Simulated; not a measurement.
# InTe (Fm-3m): a series of runs

The runs below take InTe through single point, relaxation of cell and atoms, with PBE, PBEsol+D4, RPBE+D4, PBEsol+D3(BJ).

Program: an electronic-structure code. These are calculated values, not measurements. Logs are shortened: lines on timing, memory, paths and dates and some standing lists are left out, and cuts for length are marked.

### Step 1. The structure

The structure is cubic, space group Fm-3m (No. 225). Conventional cell: a = 6.160 Å, b = 6.160 Å, c = 6.160 Å, α = 90.00°, β = 90.00°, γ = 90.00°. Around Te (site symmetry m-3m) lie 6 In at 3.08 Å. In (site symmetry m-3m) has 6 Te at 3.08 Å as nearest neighbours.

### Step 2. Single point, PBE

Contents of input.yaml:

```yaml
crystal:
  lattice:
    - [0.0, 3.08, 3.08]
    - [3.08, 0.0, 3.08]
    - [3.08, 3.08, 0.0]
  atoms:
    - { symbol: Te, position: [0.5, 0.5, 0.5] }
    - { symbol: In, position: [0.0, 0.0, 0.0] }
kpoints:
  mp_grid: { grid: [5, 5, 5] }
scf:
  occupations: { method: fermi_dirac, width: 0.03 }
hamiltonian:
  xc: pbe
  pseudopotentials: { kind: all_electron, lapw: { basis_error: 0.002 } }
output:
  forces: true
  stress: true
  eigenvalues: true
```

Potentials or basis: all-electron LAPW, scalar-relativistic.

Started as:

```console
$ dft run input.yaml --threads 1 --pin off --max-ram 3072MiB --backend cpu --events-out ev --progress --plain --runs-dir out
```

Log:

```text
Warning: RAYON_NUM_THREADS=1 ignored (pool sized by the plan → 1); use --threads N
LAPW: plane waves up to 6.923 Å⁻¹, error target 2.0e-3 eV per atom; small_component_spin mean_spin; In in spheres of 1.562 Å, 21 of its electrons in bands, Dirac shells []; Te in spheres of 1.518 Å, 24 of its electrons in bands, Dirac shells [] (how accurate: hamiltonian.pseudopotentials.lapw.basis_error, Limitations)
Engine: dft, x86_64-unknown-linux-gnu
Pseudopotentials: kind: all_electron
Pseudopotential: Te, LAPW, valence charge 24, lapw/all_electron/scalar/gaussian/Te, Koelling and Harmon's equation, gaussian nucleus
Pseudopotential: In, LAPW, valence charge 21, lapw/all_electron/scalar/gaussian/In, Koelling and Harmon's equation, gaussian nucleus
Functional definition: PBE
  parameter kappa = 0.804
  parameter beta = 0.06672455060314922
  exchange = pbe_x(kappa = kappa, mu = beta*pi^2/3)
  correlation = pbe_c(beta = beta)
Crystal: 2 atoms, lattice volume = 58.436 Å³
Basis set: ecut = 182.59913350745427 eV, 331 PW (Γ), exchange–correlation at level 2
Bands: 27, of which v1, the nominal top of the filled ones, is band 23 counted from 1 (22 counted from 0)
Symmetry: 48 space group operations
Space group: Fm-3m (ITA 225), of the structure as read, at distance tolerance 3.9e-5 Å
k-points: 10 of 125
Non-local potential: Te, projectors of the file, none
Non-local potential: In, projectors of the file, none
Initial density: superposition of atomic densities (chi_scale 0.1, normalization cell, long waves kept (reshape's long-wave potential 0.00 eV rms))
Initial wavefunctions: plane waves of lowest kinetic energy (no species holds an atomic orbital)
Functional: x = pbe(κ = 0.804, μ = 0.2195149727645171), c = pbe(β = 0.06672455060314922)
iter 1 solved again at ethr=3.97e-4 eV; its pass at ethr=1.00e-1 eV (dr2=1.79e-1 eV) is discarded
SCF iter   1: F=—  HF=-344930.877210 eV  |F-HF|=—  |Δ(HF+E_count)|=         —  Δρ=1.27e-2  dr2=1.79e-1  ethr=3.97e-4  ⟨swp⟩=2.8  Hψ=1740  notcnv=0
preconditioner: auto → LDOS  [metal: Δε(μ)=0.034 eV  Ē_g=14.070 eV  σ=0.030 eV  W_gap=0.27  n_scr=14 (ndim 8)  ℏωp=21.2 eV  f_vac=0.021  D(μ)=5.71/eV (n_scr^D=64)  β→1.0]
SCF iter   2: F=—  HF=-344930.857280 eV  |F-HF|=—  |Δ(HF+E_count)|=   1.99e-2  Δρ=8.19e-3  dr2=9.51e-2  ethr=3.97e-4  ⟨swp⟩=2.0  Hψ=830  notcnv=0
SCF iter   3: F=—  HF=-344930.853589 eV  |F-HF|=—  |Δ(HF+E_count)|=   3.69e-3  Δρ=5.19e-3  dr2=3.80e-2  ethr=2.11e-4  ⟨swp⟩=2.0  Hψ=830  notcnv=0
SCF iter   4: F=—  HF=-344930.826567 eV  |F-HF|=—  |Δ(HF+E_count)|=   2.70e-2  Δρ=3.27e-3  dr2=1.32e-2  ethr=8.45e-5  ⟨swp⟩=2.0  Hψ=829  notcnv=0
iter 5 solved again at ethr=1.59e-6 eV; its pass at ethr=2.93e-5 eV (dr2=7.15e-4 eV) is discarded
SCF iter   5: F=—  HF=-344930.822893 eV  |F-HF|=—  |Δ(HF+E_count)|=   3.67e-3  Δρ=8.22e-4  dr2=7.15e-4  ethr=1.59e-6  ⟨swp⟩=2.0  Hψ=1362  notcnv=0
SCF iter   6: F=—  HF=-344930.822724 eV  |F-HF|=—  |Δ(HF+E_count)|=   1.69e-4  Δρ=3.60e-4  dr2=1.31e-4  ethr=1.59e-6  ⟨swp⟩=2.0  Hψ=787  notcnv=0
SCF iter   7: F=—  HF=-344930.822767 eV  |F-HF|=—  |Δ(HF+E_count)|=   4.27e-5  Δρ=1.13e-4  dr2=1.16e-5  ethr=2.90e-7  ⟨swp⟩=3.0  Hψ=816  notcnv=0
SCF iter   8: F=—  HF=-344930.822777 eV  |F-HF|=—  |Δ(HF+E_count)|=   1.05e-5  Δρ=1.88e-5  dr2=1.60e-7  ethr=2.58e-8  ⟨swp⟩=3.0  Hψ=833  notcnv=0
SCF iter   9: F=-344930.822777 eV  HF=-344930.822777 eV  |F-HF|=7.51e-9  |Δ(HF+E_count)|=   3.30e-7  Δρ=2.59e-6  dr2=1.99e-9  ethr=3.55e-10  ⟨swp⟩=3.0  Hψ=834  notcnv=0
SCF 1 converged in 9 iterations: F = -344930.822777 eV  dr2 = 1.99e-9
SCF converged after 9 iterations
Free energy (F): -344930.822777 eV
Harris-Foulkes:  -344930.822777 eV  (|F-HF|=7.51e-9)
Internal energy: -344930.808274 eV  (E = F + TS)
E sigma→0 (E₀):  -344930.815526 eV
Entropy (-TS):   -0.014504 eV (-7.252 meV/atom)
Fermi energy:    12.472857 eV
--- Per-component energies (eV) ---
  E_band       = -1653.652428
  E_kinetic    = 363244.964262
  E_xc         = -9144.804237
  E_electrostatic = -699030.968299  (all electrons and nuclei)
  E_smearing   = -0.014504  (= −TS)
  E_closure    = 0.000000  (closes the sum)
  E_atoms      = -344924.661949  (free atoms, spherical and without spin; not in F)
  Σ components = -344930.822777   (vs F -344930.822777, Δ=0.00e0)
  Basis errors (estimates in eV, not in F): energy 6.5e-4 per atom: plane waves 6.3e-4 (3.5e-4 summed), levels above the bands 3.4e-83, relativity 1.0e-7, radial functions 2.2e-5, core shells 4.3e-9; eigenvalues (radial functions only) 1.2e-5; not estimated: angular momenta, meshes, grids; target (lapw.basis_error) 2.0e-3; muffin-tin radii In 1.562 Å, Te 1.518 Å
--- Forces (eV/Å), atoms counted from 1 ---
  atom   1  Te     0.00000000    -0.00000000    -0.00000000
  atom   2  In    -0.00000000     0.00000000     0.00000000
  max |Σ_I F_I| component: 4.44e-31 eV/Å
--- Stress (GPa, compression-positive) ---
        2.697287      -0.000000       0.000000
       -0.000000       2.697287      -0.000000
        0.000000      -0.000000       2.697287
  P = ⅓ Tr σ = 2.6973 GPa (26.973 kbar)
--- Band table (eV; the first three rows and the last of 10) ---
  k-point 0: bands = ["-147.1677", "-103.0657", "-97.2065", "-97.2065", "-97.2065", "-61.5499", "-61.5499", "-61.5499", "-24.5396", "-24.5396", "-24.5365", "-24.5365", "-24.5365", "-2.1567", "-2.1567", "-2.1342", "-2.1342", "-2.1342", "-0.0996", "10.3329", "10.8936", "10.8936", "10.8936", "17.8729", "17.8729", "17.8729", "18.1097"]
  k-point 1: bands = ["-147.1677", "-103.0657", "-97.2065", "-97.2065", "-97.2065", "-61.5500", "-61.5499", "-61.5499", "-24.5395", "-24.5395", "-24.5364", "-24.5362", "-24.5362", "-2.1674", "-2.1674", "-2.1345", "-2.1255", "-2.1255", "0.2198", "7.9248", "10.9485", "10.9485", "12.8108", "16.1287", "16.2014", "16.2014", "18.3316"]
  k-point 2: bands = ["-147.1677", "-103.0657", "-97.2065", "-97.2065", "-97.2065", "-61.5500", "-61.5500", "-61.5500", "-24.5394", "-24.5394", "-24.5361", "-24.5356", "-24.5356", "-2.1868", "-2.1868", "-2.1359", "-2.1095", "-2.1095", "0.9119", "5.8874", "11.1059", "11.1059", "13.6055", "14.7260", "14.7260", "14.8617", "20.2077"]
  k-point 9: bands = ["-147.1677", "-103.0657", "-97.2065", "-97.2065", "-97.2065", "-61.5500", "-61.5500", "-61.5500", "-24.5398", "-24.5391", "-24.5362", "-24.5356", "-24.5350", "-2.2844", "-2.1660", "-2.1326", "-2.1147", "-2.0967", "1.5044", "6.6578", "8.5356", "8.8538", "12.5045", "15.3087", "17.1457", "18.4547", "19.9174"]
```

It took 6.3 s on 1 thread of Intel Xeon Platinum 8375C at 2.90GHz (Ice Lake), shared host; peak memory 0.28 GiB.

Results:

- Free energy: -344930.8228 eV
- Pressure: 2.7 GPa
- Band gap on the k mesh: none (metal or under the smearing width)

Caveat: the k mesh is thin for a metal, which can move the energy by tens of meV per atom. The run has no spin-orbit coupling, so splittings on Te are missing.

### Step 3. Relaxation of cell and atoms, PBEsol+D4

Contents of input.yaml:

```yaml
crystal:
  lattice:
    - [0.0, 3.08, 3.08]
    - [3.08, 0.0, 3.08]
    - [3.08, 3.08, 0.0]
  atoms:
    - { symbol: Te, position: [0.5, 0.5, 0.5] }
    - { symbol: In, position: [0.0, 0.0, 0.0] }
kpoints:
  mp_grid: { grid: [8, 8, 8] }
scf:
  occupations: { method: fermi_dirac, width: 0.05 }
hamiltonian:
  xc: pbesol
  dispersion: d4
  pseudopotentials: { kind: all_electron, lapw: { basis_error: 0.001 } }
output:
  forces: true
  stress: true
relax:
  f_tol: 0.01
  max_steps: 60
  cell: {}
```

Potentials or basis: all-electron LAPW, scalar-relativistic.

Started as:

```console
$ dft run input.yaml --threads 1 --pin off --max-ram 3072MiB --backend cpu --events-out ev --progress --plain --runs-dir out
```

Log:

```text
Warning: RAYON_NUM_THREADS=1 ignored (pool sized by the plan → 1); use --threads N
The last accepted step is kept in <dir> (removed where the run ends without a failure and the disk answers)
LAPW: plane waves up to 7.517 Å⁻¹, error target 1.0e-3 eV per atom; small_component_spin mean_spin; In in spheres of 1.510 Å, 21 of its electrons in bands, Dirac shells []; Te in spheres of 1.478 Å, 24 of its electrons in bands, Dirac shells [] (how accurate: hamiltonian.pseudopotentials.lapw.basis_error, Limitations)
[... 4 set-up lines as earlier in the session ...]
Functional definition: PBEsol
  exchange = pbesol_x
  correlation = pbesol_c
Crystal: 2 atoms, lattice volume = 58.436 Å³
Basis set: ecut = 215.25935207159267 eV, 411 PW (Γ), exchange–correlation at level 2
Bands: 27, of which v1, the nominal top of the filled ones, is band 23 counted from 1 (22 counted from 0)
[... 2 set-up lines as earlier in the session ...]
k-points: 29 of 512
[... 4 set-up lines as earlier in the session ...]
Functional: x = pbesol(κ = 0.804, μ = 0.12345679012345678), c = pbesol(β = 0.046)
iter 1 solved again at ethr=3.45e-4 eV; its pass at ethr=1.00e-1 eV (dr2=1.55e-1 eV) is discarded
SCF iter   1: F=—  HF=-344780.632339 eV  |F-HF|=—  |Δ(HF+E_count)|=         —  Δρ=1.22e-2  dr2=1.56e-1  ethr=3.45e-4  ⟨swp⟩=2.9  Hψ=5073  notcnv=0
preconditioner: auto → LDOS  [metal: Δε(μ)=0.091 eV  Ē_g=13.996 eV  σ=0.050 eV  W_gap=0.42  n_scr=14 (ndim 8)  ℏωp=21.2 eV  f_vac=0.024  D(μ)=1.49/eV (n_scr^D=14)  β→1.0]
SCF iter   2: F=—  HF=-344780.580833 eV  |F-HF|=—  |Δ(HF+E_count)|=   5.15e-2  Δρ=4.12e-3  dr2=2.14e-2  ethr=3.45e-4  ⟨swp⟩=2.0  Hψ=2407  notcnv=0
iter 3 solved again at ethr=2.98e-6 eV; its pass at ethr=4.77e-5 eV (dr2=1.34e-3 eV) is discarded
SCF iter   3: F=—  HF=-344780.585197 eV  |F-HF|=—  |Δ(HF+E_count)|=   4.36e-3  Δρ=1.01e-3  dr2=1.34e-3  ethr=2.98e-6  ⟨swp⟩=2.0  Hψ=3909  notcnv=0
SCF iter   4: F=—  HF=-344780.568208 eV  |F-HF|=—  |Δ(HF+E_count)|=   1.70e-2  Δρ=4.94e-4  dr2=2.18e-4  ethr=2.97e-6  ⟨swp⟩=3.0  Hψ=2454  notcnv=0
SCF iter   5: F=—  HF=-344780.568203 eV  |F-HF|=—  |Δ(HF+E_count)|=   5.91e-6  Δρ=9.90e-5  dr2=9.36e-6  ethr=4.84e-7  ⟨swp⟩=2.0  Hψ=2287  notcnv=0
SCF iter   6: F=—  HF=-344780.568190 eV  |F-HF|=—  |Δ(HF+E_count)|=   1.29e-5  Δρ=3.60e-5  dr2=9.37e-7  ethr=2.08e-8  ⟨swp⟩=2.0  Hψ=2287  notcnv=0
SCF iter   7: F=-344780.568189 eV  HF=-344780.568189 eV  |F-HF|=1.88e-8  |Δ(HF+E_count)|=   6.08e-7  Δρ=9.13e-6  dr2=5.49e-8  ethr=2.08e-9  ⟨swp⟩=2.0  Hψ=2287  notcnv=0
SCF 1 converged in 7 iterations: F = -344780.568189 eV  dr2 = 5.49e-8
relax step   1: F+E_penalty+E_count = -344780.56818903 eV  Δ(F+E_penalty+E_count) = +0.000e0 eV  max|allowed force component| = 1.175e-30 eV/Å  Δτ_max = 0.0000 Å  P = -1.130 GPa  Ω = 58.436 Å³  (7 SCF iters, accepted)
Crystal: 2 atoms, lattice volume = 56.575 Å³
[... 30 lines left out ...]
relax step   4: F+E_penalty+E_count = -344780.57301127 eV  Δ(F+E_penalty+E_count) = -1.187e-7 eV  max|allowed force component| = 9.368e-31 eV/Å  Δτ_max = 0.0000 Å  P = -0.024 GPa  Ω = 57.126 Å³  stress off target by 2.38e-2 GPa  SCF on the basis re-selected at this cell (its energy is not comparable with the rows above)  (2 SCF iters)
basis re-selected at this cell: Δ(F+E_penalty+E_count) = -1.187e-7 eV, ΔP = +0.000 GPa vs the last step (what re-selecting the basis moved, after the strain that the cell walked since its last selection, with what the two solves' SCF thresholds leave and, on support functions, any second-order correction that the steps lacked; it is no measure of the basis error at this ecutwfc). This SCF's stress stands 2.38e-2 GPa from its target on what of the cell is left free (relax.cell.stress_tol is 5.00e-2 GPa) and its largest allowed force component is 9.37e-31 eV/Å (relax.f_tol is 1.00e-2 eV/Å): within both
SCF converged after 2 iterations
Free energy (F): -344780.573011 eV
Harris-Foulkes:  -344780.573011 eV  (|F-HF|=1.16e-8)
Internal energy: -344780.562448 eV  (E = F + TS)
E sigma→0 (E₀):  -344780.567730 eV
Entropy (-TS):   -0.010563 eV (-5.282 meV/atom)
Fermi energy:    12.912682 eV
--- Per-component energies (eV) ---
  E_band       = -1639.186004
  E_kinetic    = 363056.655307
  E_xc         = -8991.962251
  E_electrostatic = -698844.747849  (all electrons and nuclei)
  E_disp       = -0.507655  (pairwise vdW)
  E_smearing   = -0.010563  (= −TS)
  E_closure    = 0.000000  (closes the sum)
  E_atoms      = -344773.028487  (free atoms, spherical and without spin; not in F)
  Σ components = -344780.573011   (vs F -344780.573011, Δ=0.00e0)
  Basis errors (estimates in eV, not in F): energy 3.5e-4 per atom: plane waves 3.4e-4 (1.9e-4 summed), levels above the bands 9.7e-45, relativity 9.4e-9, radial functions 9.2e-6, core shells 1.6e-8; eigenvalues (radial functions only) 4.0e-7; not estimated: angular momenta, meshes, grids; target (lapw.basis_error) 1.0e-3; muffin-tin radii In 1.499 Å, Te 1.467 Å
--- Forces (eV/Å), atoms counted from 1 ---
  atom   1  Te    -0.00000000     0.00000000    -0.00000000
  atom   2  In     0.00000000    -0.00000000     0.00000000
  max |Σ_I F_I| component: 1.15e-30 eV/Å
--- Stress (GPa, compression-positive) ---
       -0.023843      -0.000000      -0.000000
       -0.000000      -0.023843      -0.000000
       -0.000000      -0.000000      -0.023843
  P = ⅓ Tr σ = -0.0238 GPa (-0.238 kbar)
--- Relaxed structure (3 steps of the walk, 3 accepted, 1 SCFs on fresh bases) ---
  F+E_penalty+E_count = -344780.57301127 eV   max|allowed force component| = 9.368e-31 eV/Å   (the final SCF, on the basis selected at the relaxed cell)
  cell:  # Å, volume = 57.1264 Å³
    - [3.1846075205597446e-34, 3.056813958417951, 3.056813958417951]
    - [3.056813958417951, -2.802454618092575e-34, 3.056813958417951]
    - [3.056813958417951, 3.056813958417951, -1.4012273090462867e-34]
  atoms:
    - { symbol: Te, position: [0.5, 0.5, 0.5] }
    - { symbol: In, position: [-4.396654195284749e-36, 3.25678088539647e-36, 7.490596036410708e-36] }
```

Run time: 26 s. Hardware: 1 thread of Intel Xeon Platinum 8375C at 2.90GHz (Ice Lake), shared host; peak memory 0.37 GiB.

Results:

```
Free energy                            : -344780.5730 eV
Relaxed volume                         : 28.56 Å³/atom
Relaxed cell                           : a = 4.323 Å, b = 4.323 Å, c = 4.323 Å, α = 60.00°, β = 60.00°, γ = 60.00°
Space group after relaxing (to 0.05 Å) : Fm-3m (No. 225)
Energy gained by relaxing              : 2.4 meV/atom
Ionic steps                            : 4
Pressure after relaxing                : 0.0 GPa
```

The path:
| step | energy change (eV) | largest force (eV/Å) | volume (Å³) |
| --- | --- | --- | --- |
| 1 | 0.0000 | 0.0000 | 58.44 |
| 2 | -0.0040 | 0.0000 | 56.58 |
| 3 | -0.0048 | 0.0000 | 57.13 |
| 4 | -0.0048 | 0.0000 | 57.13 |

Final structure:
```
Te In
1.0
     0.00000    3.05681    3.05681
     3.05681    0.00000    3.05681
     3.05681    3.05681    0.00000
Te In
1 1
Direct
  0.50000 0.50000 0.50000
  0.00000 0.00000 0.00000
```

Spin-orbit coupling is left out, which matters for the levels of Te.

(Continued in part 2 of 2.)
